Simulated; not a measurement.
Runs of the program on SiO2. It takes space group P3_221 (No. 154, trigonal). Conventional cell: a = 4.917 Å, b = 4.917 Å, c = 5.432 Å, α = 90.00°, β = 90.00°, γ = 120.00°. Around Si (site symmetry 2) lie 4 O at 1.61 to 1.62 Å. O (site symmetry 1) has 2 Si at 1.61 to 1.62 Å as nearest neighbours. The cell comes from a database or a generator and needn't be the stable form of this composition.

```csv
task,level,cell,k mesh,cutoff (eV),points for each segment of the path,gap on the mesh (eV),pressure (GPa),relaxed volume (Å³/atom),largest force (eV/Å)
band structure,RPBE,as given,6 × 6 × 5,420,10,6.18,9.0,-,0.41
single point,PBE,as given,6 × 6 × 5,300,-,5.88,5.3,-,(a)
relaxation of cell and atoms,LDA,relaxed,6 × 6 × 5,420,-,(b),0.0,12.24,-
single point,PBE,as given,4 × 4 × 3,420,-,5.97,(c),-,0.28
relaxation of cell and atoms,r2SCAN,relaxed,6 × 6 × 5,500,-,6.59,0.0,12.64,0.01
```

Alike in all rows: potentials or basis built-in PAW; no spin polarisation; smearing fermi-dirac 0.05 eV.

Question: Fill in the values left out.

Answer: (a) 0.29; (b) 5.82; (c) 5.6.

Caveats: odd divisions of the mesh miss points on the zone boundary, where band edges often lie, so the gap on the mesh can be too wide (some runs); the PAW data sets come from PBE, with cores solved anew for the run's functional, which leaves a small shift of forces and pressure (some runs); the plane-wave basis is chosen anew once the cell has moved, so the energies of steps on either side of that aren't comparable (some runs); the pressure holds a Pulay correction of +22.9 GPa for the finite cutoff (some runs); the cutoff lies under the one recommended for these potentials (some runs).

A k mesh can miss the band edges.

Wall times with 9 atoms in the input: PBE single point (2 runs), 1.1 to 1.8 s each; RPBE band structure, 15 s; LDA cell relaxation, 25 s; r2SCAN cell relaxation, 28 s. They ran on 4 threads of Arm Neoverse V1. Launch command: `dft run input.yaml --threads 4 --pin off --max-ram 11264MiB --backend cpu --events-out ev --progress --plain --runs-dir out`. Each time covers all that its run computed. The hosts were shared, and the program was a development build.
